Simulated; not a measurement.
A 4-atom cell of LiCNO (R3m) from a materials database, relaxed with r2SCAN: space group R3m (No. 160), trigonal; a = 3.235 Å, c = 14.248 Å in the conventional setting, 10.76 Å³ an atom. Li is surrounded by 3 N at 2.15 Å and 3 O at 2.27 Å; C is surrounded by 1 N at 1.18 Å and 1 O at 1.21 Å; N is surrounded by 1 C at 1.18 Å and 3 Li at 2.15 Å; O is surrounded by 1 C at 1.21 Å and 3 Li at 2.27 Å. The primitive cell holds 4 atoms in 43.05 Å³. No spin polarisation and no zero-point or thermal motion.

Computed values: PBE gives a gap of 4.90 eV and PBE0 (25 % exact exchange) 7.09 eV; one over PBE's mean ε∞ is 0.397. HSE06 (6×6×6) gives a least gap of 6.33 eV and a least direct gap of 6.49 eV. PBEsol's static dielectric constant, on its own cell and averaged over directions, is 8.3.

Task: What is the density?

Result: The cell holds 1 Li, 1 C, 1 N, 1 O: M = 1×6.940 + 1×12.011 + 1×14.007 + 1×15.999 = 48.96 u in V = 43.05 Å³. ρ = 1.66054 × M/V = 1.66054 × 48.96/43.05 = 1.889 g/cm³, for the static r2SCAN lattice.

Task: Taking the gap as linear in the share of unscreened exchange, estimate the gap of the hybrid whose share is 1/ε∞.

Result: The slope is (7.09 − 4.90)/0.25 = 8.76 eV per unit share, so E_g ≈ 4.90 + 8.76 × 0.397 = 8.38 eV. The run with that share gives 8.39 eV (6×6×6 mesh), +0.01 eV from the straight line.

Task: At what wavelength does absorption set in by HSE06, excitons left aside?

Result: λ = 1239.84 eV nm/E: 196 nm for the least gap, where it needs phonons and is weak, and 191 nm for direct transitions. That lies in the ultraviolet, so by this gap the crystal is transparent to visible light.

Task: As a gate dielectric 2.5 nm thick, what equivalent oxide thickness and capacitance would it have, with 3.9 for amorphous SiO₂?

Result: EOT = t × 3.9/κ = 2.5 × 3.9/8.3 = 1.17 nm; C/A = ε₀κ/t = 8.854 × 8.3/2.5 = 29.4 fF/µm². This takes the ideal crystal's mean κ, without interface layers; the tensor is anisotropic (7.8, 7.8, 9.4), so an oriented film differs.

Run times: 10 timed runs behind this needed 7.4 s to 5.8 min of wall time each (median 54 s), on 2 threads of Arm Neoverse N1. For example: PBE band structure (4 atoms), 8.8 s; PBEsol relaxation (4 atoms), 33 s; PBE relaxation (4 atoms), 36 s; PBEsol phonon run, 1.9 min; PBE0 single point (4 atoms), 2.3 min; HSE06 single point (4 atoms), 2.4 min. Launch command: `dft run input.yaml --threads 2 --pin off --max-ram 2211MiB --backend cpu --events-out ev --progress --plain --runs-dir out`. This isn't a like-for-like benchmark. The hosts were shared, so the times are rough. The program was a development build.
